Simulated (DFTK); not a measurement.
Set up this calculation in DFTK 0.8.2, as the native input.

```
Task                                      : relaxation of cell and atoms
Functional                                : PBE
Potentials or basis                       : dojo.nc.sr.pbe.v0_4_1.standard.upf (PBE)
Cutoff                                    : 1034 eV
k mesh                                    : 6 × 6 × 6
Occupations                               : fermi-dirac, width 0.05 eV
Spin                                      : no spin polarisation
Target pressure                           : 5 GPa
Valence electrons                         : S 6, Zr 12
SCF tolerance on the density              : 1e-06
Kinetic blow-up at the cutoff (BlowupCHV) : yes
Most ionic steps                          : 30
Gradient tolerance                        : 0.0002 Ha/bohr
```

The system is ZrS.

```
Zr S
1.0
     0.00000    2.62500    2.62500
     2.62500    0.00000    2.62500
     2.62500    2.62500    0.00000
Zr S
1 1
Direct
  0.00000 0.00000 0.00000
  0.50000 0.50000 0.50000
```

One way to write it, as run:

run.jl

```julia
using DFTK
using PseudoPotentialData
using Unitful, UnitfulAtomic
using LinearAlgebra, Printf
include("save.jl")
disable_threading()

# lattice vectors are the columns
lattice = austrip(1u"Å") * [           0.0          2.625          2.625;
                    2.625            0.0          2.625;
                    2.625          2.625            0.0]
symbols   = [:Zr, :S]
positions = [[0.0, 0.0, 0.0],
             [0.5, 0.5, 0.5]]
pseudopotentials = PseudoFamily("dojo.nc.sr.pbe.v0_4_1.standard.upf")
elements = Dict(s => ElementPsp(s, pseudopotentials) for s in unique(symbols))
atoms    = [elements[s] for s in symbols]

build_model(lattice, positions; symmetries=true) =
    model_DFT(lattice, atoms, positions;
              functionals=PBE(),
              temperature=austrip(0.05u"eV"),
              smearing=Smearing.FermiDirac(),
              kinetic_blowup=BlowupCHV(),
              symmetries)
Ecut  = 38.0  # hartree
kgrid = [6, 6, 6]
tol   = 1e-6
to_GPa = ustrip(uconvert(u"GPa", 1u"hartree/bohr^3"))

model0 = build_model(lattice, positions)
model  = model0
basis0 = PlaneWaveBasis(model; Ecut, kgrid)
display(basis0)
results["steps"] = []
previous = Ref{Any}(nothing)
n = 2
w = 3sqrt(n)  # weight of the strain variables
pressure = 5.0 / to_GPa  # target
unpack(x) = (DFTK.voigt_strain_to_full(x[3n+1:end] / w) * lattice, [lattice \ x[3i-2:3i] for i in 1:n])

function energy_gradient(x)
    cell, pos = unpack(x)
    model = build_model(cell, pos; symmetries=model0.symmetries)
    basis = PlaneWaveBasis(model; Ecut, kgrid, basis0.fft_size)
    ρ0 = isnothing(previous[]) ? guess_density(basis) : previous[].ρ * previous[].basis.dvol / basis.dvol
    scfres = self_consistent_field(basis;
                                   tol,
                                   ρ=ρ0,
                                   nbandsalg=AdaptiveBands(model; n_bands_converge=14),
                                   callback=identity)
    previous[] = scfres
    forces = compute_forces_cart(scfres)
    G = -vcat([lattice' \ (cell' * f) for f in forces]...)
    stress = compute_stresses_cart(scfres)
    σ = (stress + pressure * I) / DFTK.voigt_strain_to_full(x[3n+1:end] / w)'
    G = vcat(G, model.unit_cell_volume * DFTK.full_stress_to_voigt((σ + σ') / 2) / w)
    @printf "step %3d  F = %.8f Ha  max force = %.5f eV/Å  p = %8.4f GPa  V = %.4f Å^3  SCF %d\n" length(results["steps"]) scfres.energies.total ustrip(auconvert(u"eV/Å", maximum(norm, forces))) (-tr(stress) / 3 * to_GPa) ustrip(auconvert(u"Å^3", model.unit_cell_volume)) scfres.n_iter
    push!(results["steps"], Dict("total" => scfres.energies.total, "cell" => rows(eachcol(cell)), "frac" => rows(pos), "forces" => rows(forces), "n_iter" => scfres.n_iter, "stress" => rows(eachrow(stress))))
    scfres.energies.total + pressure * model.unit_cell_volume, G
end

x0 = vcat([lattice * p for p in positions]..., zeros(6))
gtol = 2e-4
function bfgs(x; maxsteps, maxmove=0.3)
    H = Matrix(0.3I, length(x), length(x))  # start Hessian, hartree/bohr^2
    _, g = energy_gradient(x)
    for step in 1:maxsteps
        maximum(abs, g) < gtol && return x, true
        λ, V = eigen(Symmetric(H))
        dx = -V * ((V' * g) ./ abs.(λ))
        dx *= min(1, maxmove / maximum(abs, dx))
        x += dx
        _, gnew = energy_gradient(x)
        dg, Hdx = gnew - g, H * dx
        H += dg * dg' / dot(dg, dx) - Hdx * Hdx' / dot(dx, Hdx)
        g = gnew
    end
    x, maximum(abs, g) < gtol
end
x, relaxed = bfgs(x0; maxsteps=30)
println(relaxed ? "Gradient converged" : "Stopped without reaching the gradient tolerance")
scfres = previous[]
cell, pos = unpack(x)
println("Final lattice vectors (Å)")
display(round.(ustrip.(auconvert.(u"Å", cell')); digits=6))
println("Final reduced positions")
foreach((s, p) -> println(s, "  ", round.(p; digits=6)), symbols, pos)
results["relaxed"] = relaxed
display(scfres.energies)
@printf "Fermi level: %.6f eV\n" ustrip(auconvert(u"eV", something(scfres.εF, NaN)))
forces = compute_forces_cart(scfres)
println("Forces (eV/Å)")
for (s, f) in zip(symbols, forces)
    @printf "%-3s %12.6f %12.6f %12.6f\n" s ustrip.(auconvert.(u"eV/Å", f))...
end
stress = compute_stresses_cart(scfres)
println("Stress (GPa)")
display(round.(stress * to_GPa; digits=4))
println("Levels at the first k-point (eV): ", round.(ustrip.(auconvert.(u"eV", scfres.eigenvalues[1][1:scfres.n_bands_converge])); digits=4))
save_scf!(scfres; forces, stress)
```

Potentials or basis: dojo.nc.sr.pbe.v0_4_1.standard.upf (PBE).

The run is started by

```bash
$ julia --threads=1 run.jl  # save.jl only writes the numbers to a file and isn't shown; printed stress counts tension as positive; times include loading and compiling
```

It gave:

* Relaxed volume: 17.31 Å³/atom
* Relaxed cell: a = 3.658 Å, b = 3.658 Å, c = 3.658 Å, α = 60.00°, β = 60.00°, γ = 60.00°
* Space group after relaxing (to 0.05 Å): Fm-3m (No. 225)
* Pressure after relaxing: 5.0 GPa
* Band gap on the k mesh: none (metal or under the smearing width)

Wall time 7.7 min on 1 thread of Intel(R) Xeon(R) Platinum 8488C (Sapphire Rapids) (shared host), peak memory 1.7 GiB.
